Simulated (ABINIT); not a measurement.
# Cd2SeS (P3m1) in ABINIT: relaxation of cell and atoms with r2SCAN

Aim: the relaxation of cell and atoms of Cd2SeS with r2SCAN.

All numbers are computed with ABINIT 10.8.3 (patched build); they aren't measurements. Logs are shortened: lines on timing, memory, paths and dates and some standing lists are left out, and cuts for length are marked. The log counts tension as positive stress, the text compression.

### 1 The structure

The structure is trigonal, space group P3m1 (No. 156). The conventional cell has a = 4.298 Å, b = 4.298 Å, c = 7.008 Å, α = 90.00°, β = 90.00°, γ = 120.00°. Around Cd (site symmetry 3m) lie 3 S at 2.60 Å and 1 Se at 2.69 Å. Cd (site symmetry 3m) is surrounded by 1 S at 2.58 Å and 3 Se at 2.66 Å. Se (site symmetry 3m) is surrounded by 4 Cd at 2.66 to 2.69 Å. Around S (site symmetry 3m) lie 4 Cd at 2.58 to 2.60 Å.

The cell comes from a database or a generator and needn't be the stable form of this composition.

### 2 Relaxation of cell and atoms, r2SCAN

run.abi reads:

```
# Pseudopotentials
pp_dirpath "./"
pseudos "Cd.GGA_PBE-JTH.xml, Se.GGA_PBE-JTH.xml, S.GGA_PBE-JTH.xml"

# Structure
acell 3*1.0
rprim
     8.1213860290     0.0000000000     0.0000000000
    -4.0606930146     7.0333266152     0.0000000000
     0.0000000000     0.0000000000    13.2429606863
ntypat 3
znucl 48 34 16
natom 4
typat 1 1 2 3
xred
     0.3333333333     0.6666666667     0.0096440000
     0.0000000000     0.0000000000     0.4902270000
     0.3333333333     0.6666666667     0.6257460000
     0.0000000000     0.0000000000     0.1223820000
chkprim 0
chksymtnons 0
tolsym 1.0e-6

# Plane-wave basis
ecut 707.496042 eV
pawecutdg 48.0
pawovlp -1

# k points
kptopt 1
ngkpt 4 4 2
nshiftk 1
shiftk 0.0 0.0 0.0

# Exchange and correlation
ixc -497498
usekden 1
pawxcdev 0

# Bands and occupations
nband 22
occopt 3
tsmear 0.05 eV

# SCF cycle
nstep 100
tolvrs 1.0e-7

# Output
iomode 3
prtwf 0
prtden 0
prteig 0
prtebands 0
enunit 1
prtvol 2

# Relaxation
ionmov 22
ntime 60
tolmxf 0.0002
optcell 2
dilatmx 1.08
ecutsm 0.5
```

Potentials or basis: JTH PAW PBE v2.0.

Launch:

```console
$ mpirun --bind-to none -np 4 abinit run.abi > log 2>&1
```

run.abo:

```text
.Version 10.8.3 of ABINIT
 Symmetries : space group P3 m 1 (#156); Bravais hP (primitive hexag.)
================================================================================
 Values of the parameters that define the memory need of the present run
     intxc =       0    ionmov =      22      iscf =      17    lmnmax =      18
     lnmax =       6     mgfft =      72  mpssoang =       3    mqgrid =    4461
     natom =       4  nloc_mem =       2    nspden =       1   nspinor =       1
    nsppol =       1      nsym =       6    n1xccc =       1    ntypat =       3
    occopt =       3   xclevel =       2
       mpw =        6048          nfft =      145800          nkpt =           8
Pmy_natom=         1
 PAW method is used; the additional fine FFT grid is defined by:
   mgfftf=        90    nfftf =    324000
================================================================================
================================================================================

--------------------------------------------------------------------------------
------------- Echo of variables that govern the present computation ------------
--------------------------------------------------------------------------------
 -outvars: echo values of preprocessed input variables --------
            acell      1.0000000000E+00  1.0000000000E+00  1.0000000000E+00 Bohr
              amu      1.12411000E+02  7.89600000E+01  3.20660000E+01
          chkprim           0
      chksymtnons           0
          dilatmx      1.08000000E+00
             ecut      2.60000000E+01 Hartree
           ecutsm      5.00000000E-01 Hartree
           enunit           1
           ionmov          22
              ixc     -497498
         kptrlatt        4    0    0      0    4    0      0    0    2
          kptrlen      2.64859214E+01
            natom           4
            nband          22
            ngfft          45      45      72
          ngfftdg          60      60      90
             nkpt           8
            nstep         100
             nsym           6
            ntime          60
           ntypat           3
           occopt           3
          optcell           2
        pawecutdg      4.80000000E+01 Hartree
          pawovlp     -1.0000000000E+00
         pawxcdev           0
           prtden           0
        prtebands           0
           prteig           0
          prtkden           1
           prtvol           2
            prtwf           0
            rprim      8.1213860290E+00  0.0000000000E+00  0.0000000000E+00
                      -4.0606930146E+00  7.0333266152E+00  0.0000000000E+00
                       0.0000000000E+00  0.0000000000E+00  1.3242960686E+01
          spgroup         156
           tolmxf      2.00000000E-04
           tolsym      1.00000000E-06
           tolvrs      1.00000000E-07
           tsmear      1.83746611E-03 Hartree
            typat      1  1  2  3
          usekden           1
           useylm           1
           xangst     -2.5016128744E-10  2.4812507728E+00  6.7583927167E-02
                      -2.1488263801E-10  1.2406254890E-10  3.4354485549E+00
                      -2.5016128744E-10  2.4812507728E+00  4.3851484953E+00
                      -2.1488263801E-10  1.2406254890E-10  8.5763751291E-01
            xcart     -4.7273632056E-10  4.6888844104E+00  1.2771511286E-01
                      -4.0606933505E-10  2.3444423990E-10  6.4920568884E+00
                      -4.7273632056E-10  4.6888844104E+00  8.2867296776E+00
                      -4.0606933505E-10  2.3444423990E-10  1.6207000147E+00
             xred      3.3333333330E-01  6.6666666670E-01  9.6440000000E-03
                      -3.3333336091E-11  3.3333336091E-11  4.9022700000E-01
                       3.3333333330E-01  6.6666666670E-01  6.2574600000E-01
                      -3.3333336091E-11  3.3333336091E-11  1.2238200000E-01
            znucl       48.00000   34.00000   16.00000

================================================================================

 chkinp: Checking input parameters for consistency.

================================================================================
== DATASET  1 ==================================================================

--- !DatasetInfo
[... 978 lines left out ...]
    3      0.00000000000000    -0.00000000000000    -0.00007087683872
    4     -0.00000000000000     0.00000000000000     0.00003836798086
 frms,max,avg= 2.7260439E-05 7.0876839E-05   0.000E+00  0.000E+00  2.757E-05 h/b

 cartesian forces (eV/Angstrom) at end:
    1      0.00000000000000    -0.00000000000000    -0.00074640053693
    2      0.00000000000000     0.00000000000000     0.00241807322037
    3      0.00000000000000    -0.00000000000000    -0.00364463358550
    4     -0.00000000000000     0.00000000000000     0.00197296090206
 frms,max,avg= 1.4017882E-03 3.6446336E-03   0.000E+00  0.000E+00  1.417E-03 e/A
 length scales=  8.043123263010  8.043123263184 13.086764330508 bohr
              =  4.256237532381  4.256237532473  6.925217443465 angstroms
 Fermi (or HOMO) energy (eV) =   2.67527   Average Vxc (eV)=  -9.21626
 Eigenvalues (   eV  ) for nkpt=   8  k points:
 kpt#   1, nband= 22, wtk=  0.03125, kpt=  0.0000  0.0000  0.0000 (reduced coord)
 -10.83524  -10.44058   -6.06304   -6.06304   -6.04065   -5.91505   -5.91505   -5.68541
  -5.68541   -5.56245   -5.56245   -5.29634   -2.33123    1.10927    1.10927    1.88836
   2.06580    2.06580    3.24820    4.89497    8.61452    8.61452
 kpt#   2, nband= 22, wtk=  0.18750, kpt=  0.2500  0.0000  0.0000 (reduced coord)
 -10.66049  -10.36746   -5.99617   -5.99224   -5.91128   -5.83756   -5.81028   -5.70729
  -5.67221   -5.60686   -5.55012   -5.19079   -1.99185   -0.51627    0.05165    0.55118
   1.45694    1.66584    5.03242    6.12164    7.64670    8.52444
 kpt#   3, nband= 22, wtk=  0.09375, kpt=  0.5000  0.0000  0.0000 (reduced coord)
 -10.45809  -10.31879   -5.95494   -5.94313   -5.79129   -5.76316   -5.73791   -5.67478
  -5.63102   -5.52718   -5.32527   -5.20099   -2.12434   -1.52404   -0.63544    0.06952
   0.67900    1.29096    5.72493    5.96579    7.20312    8.58600
 kpt#   4, nband= 22, wtk=  0.18750, kpt=  0.2500  0.2500  0.0000 (reduced coord)
 -10.46003  -10.31913   -5.96918   -5.90759   -5.81557   -5.77686   -5.71181   -5.66179
  -5.62929   -5.57849   -5.40029   -5.10192   -1.87817   -1.33826   -0.60218   -0.39874
   0.66847    0.78397    6.48768    6.99862    7.32873    8.27631
 kpt#   5, nband= 22, wtk=  0.03125, kpt=  0.0000  0.0000  0.5000 (reduced coord)
 -10.65329  -10.61818   -6.05598   -6.05598   -5.93315   -5.93315   -5.86586   -5.77462
  -5.66779   -5.66779   -5.57045   -5.57045   -0.63607   -0.45362    1.27204    1.27204
   1.87646    1.87646    4.77073    5.12069    8.10682    8.64233
 kpt#   6, nband= 22, wtk=  0.18750, kpt=  0.2500  0.0000  0.5000 (reduced coord)
 -10.53304  -10.48410   -5.98024   -5.97208   -5.89988   -5.86042   -5.77991   -5.71862
  -5.66131   -5.56454   -5.56320   -5.51103   -1.11360   -1.02004    0.56072    0.74264
   0.79796    1.36432    5.82184    5.99702    7.37233    7.71363
 kpt#   7, nband= 22, wtk=  0.09375, kpt=  0.5000  0.0000  0.5000 (reduced coord)
 -10.41298  -10.34813   -5.94892   -5.89898   -5.88642   -5.79738   -5.70554   -5.66141
  -5.63862   -5.53865   -5.28594   -5.26506   -2.21362   -2.03690    0.37287    0.51651
   0.77545    0.91899    5.48901    5.56208    7.32378    7.59917
 kpt#   8, nband= 22, wtk=  0.18750, kpt=  0.2500  0.2500  0.5000 (reduced coord)
 -10.41398  -10.34934   -5.92590   -5.90741   -5.86058   -5.81239   -5.70845   -5.69942
  -5.62178   -5.57982   -5.27447   -5.26662   -1.94408   -1.77002   -0.23632    0.15778
   0.68883    0.91278    6.27855    6.37745    7.76788    8.12899
 Total charge density [el/Bohr^3]
)     Maximum=    7.7235E-01  at reduced coord.    0.3333    0.6667    0.0111
)Next maximum=    7.7092E-01  at reduced coord.    0.0000    0.0000    0.4889
)     Minimum=   -2.2072E-01  at reduced coord.    0.0000    0.0000    0.1222
)Next minimum=   -2.0493E-01  at reduced coord.    0.9833    0.0000    0.1222
   Integrated=    3.6000E+01

--- !EnergyTerms
iteration_state     : {dtset: 1, itime: 7, icycle: 1, }
comment             : Components of total free energy in Hartree
kinetic             :  3.35516134997802E+01
hartree             :  2.98543787402496E+01
xc                  : -1.54816027247415E+01
Ewald energy        : -8.26240182523946E+01
psp_core            :  4.22746337037905E+00
local_psp           : -9.11222671491290E+01
PAW spherical_terms :  5.62797884232031E+01
internal            : -6.53146440926531E+01
'-kT*entropy'       : -3.12646468962317E-08
total_energy        : -6.53146441239178E+01
total_energy_eV     : -1.77730200877472E+03
...

--- !EnergyTermsDC
iteration_state     : {dtset: 1, itime: 7, icycle: 1, }
comment             : '"Double-counting" decomposition of free energy'
band_energy         : -5.75846276077888E+00
Ewald energy        : -8.26240182523946E+01
psp_core            :  4.22746337037905E+00
xc_dc               : -3.01119362809571E+01
PAW spherical_terms :  4.89523162133343E+01
internal            : -6.53146377104173E+01
'-kT*entropy'       : -3.12646468962317E-08
total_energy_dc     : -6.53146377416820E+01
total_energy_dc_eV  : -1.77730183510524E+03
...

--- !EnergyTermsWithPAWCore
iteration_state     : {dtset: 1, itime: 7, icycle: 1, }
comment             : 'Components of total free energy, including PAW core contributions'
Total energy        : -1.40202424918528E+04
Total energy DC     : -1.40202424854705E+04
Total energy (eV)   : -3.81510233708121E+05
Total energy DC (eV): -3.81510233534451E+05
...

 rms coord change=  4.4261E-04   atom, delta coord (reduced):
     1        0.000000000000      0.000000000000      0.000778941060
     2        0.000000000000     -0.000000000000     -0.000757673968
     3        0.000000000000      0.000000000000      0.000754169209
     4       -0.000000000000      0.000000000000     -0.000775436300

 Cartesian components of stress tensor (hartree/bohr^3)
  sigma(1 1)= -3.24967169E-07  sigma(3 2)=  0.00000000E+00
  sigma(2 2)= -3.24967409E-07  sigma(3 1)=  0.00000000E+00
  sigma(3 3)=  8.49464285E-07  sigma(2 1)=  8.19752532E-14

-Cartesian components of stress tensor (GPa)         [Pressure= -1.9568E-03 GPa]
- sigma(1 1)= -9.56086421E-03  sigma(3 2)=  0.00000000E+00
- sigma(2 2)= -9.56087125E-03  sigma(3 1)=  0.00000000E+00
- sigma(3 3)=  2.49921021E-02  sigma(2 1)=  2.41179522E-09

== END DATASET(S) ==============================================================
================================================================================

 -outvars: echo values of variables after computation  --------
            acell      8.0431232630E+00  8.0431232632E+00  1.3086764331E+01 Bohr
           etotal     -6.5314637742E+01
            fcart      2.6782085865E-28 -7.7313222416E-28 -1.4515179437E-05
                       2.6782085865E-28  4.6387933450E-28  4.7024037294E-05
                       0.0000000000E+00 -3.0925288967E-28 -7.0876838717E-05
                      -5.3564171730E-28  6.1850577932E-28  3.8367980860E-05
            rprim      1.0000000000E+00  0.0000000000E+00  0.0000000000E+00
                      -5.0000000000E-01  8.6602540378E-01  0.0000000000E+00
                       0.0000000000E+00  0.0000000000E+00  1.0000000000E+00
           strten     -3.2496716934E-07 -3.2496740867E-07  8.4946428502E-07
                       0.0000000000E+00  0.0000000000E+00  8.1975253176E-14
           xangst     -2.4775062317E-10  2.4573398852E+00  7.2181133237E-02
                      -2.1281189423E-10  1.2286700442E-10  3.3896815147E+00
                      -2.4775062317E-10  2.4573398852E+00  4.3386499001E+00
                      -2.1281189423E-10  1.2286700442E-10  8.4215189617E-01
             xred      3.3333333330E-01  6.6666666670E-01  1.0422941060E-02
                      -3.3333336091E-11  3.3333336091E-11  4.8946932603E-01
                       3.3333333330E-01  6.6666666670E-01  6.2650016921E-01
                      -3.3333336091E-11  3.3333336091E-11  1.2160656370E-01
 Calculation completed.
```

It took 4.4 min on 4 MPI ranks of Arm Neoverse V2, shared host; peak memory 1.1 GiB.

What came out:

```yaml
Free_energy: -1777.3018 eV
Relaxed_volume: 27.16 Å³/atom
Relaxed_cell: a = 4.256 Å, b = 4.256 Å, c = 6.925 Å, α = 90.00°, β = 90.00°, γ = 120.00°
Space_group_after_relaxing_to_0.05_Å: P3m1 (No. 156)
Energy_gained_by_relaxing: 4.6 meV/atom
Ionic_steps: 7
Pressure_after_relaxing: 0.0 GPa
Largest_force_after_relaxing: 0.004 eV/Å
Band_gap_on_the_k_mesh: 1.18 eV, direct
Valence_electrons_inside_the_program's_atomic_spheres: Cd 10.40, 10.44; Se 4.00; S 3.55
```

Forces in eV/Å, atoms in the order of the input:
```
Cd   0.000  0.000 -0.001
Cd   0.000  0.000  0.002
Se   0.000  0.000 -0.004
S    0.000  0.000  0.002
```

The path:
```csv
step,energy change (eV),largest force (eV/Å),pressure (GPa),volume (Å³)
1,0.0000,0.0268,-1.59,112.09
2,-0.0050,0.0288,-1.38,111.55
3,-0.0153,0.1734,0.26,108.06
4,-0.0149,0.1892,0.31,108.13
5,-0.0179,0.0817,-0.02,108.65
6,-0.0182,0.0531,-0.03,108.68
7,-0.0186,0.0036,0.00,108.65
```

Final structure:
```cif
data_structure
_symmetry_space_group_name_H-M 'P 1'
_symmetry_Int_Tables_number 1
_cell_length_a 4.2562
_cell_length_b 4.2562
_cell_length_c 6.9252
_cell_angle_alpha 90.000
_cell_angle_beta 90.000
_cell_angle_gamma 120.000
_cell_volume 108.65
loop_
_atom_site_label
_atom_site_type_symbol
_atom_site_fract_x
_atom_site_fract_y
_atom_site_fract_z
_atom_site_occupancy
Cd1 Cd 0.33333 0.66667 0.01042 1
Cd2 Cd 0.00000 0.00000 0.48947 1
Se1 Se 0.33333 0.66667 0.62650 1
S1 S 0.00000 0.00000 0.12161 1
```

Caveat: the k mesh is coarse (spacing up to 0.45 Å⁻¹), so the values aren't converged; totals of a meta-GGA on PAW files have another zero than those of a GGA; the PAW data sets were made with another functional, which shifts forces and pressure a little. r2SCAN opens gaps a little over a GGA but as a rule still falls short of measured ones.
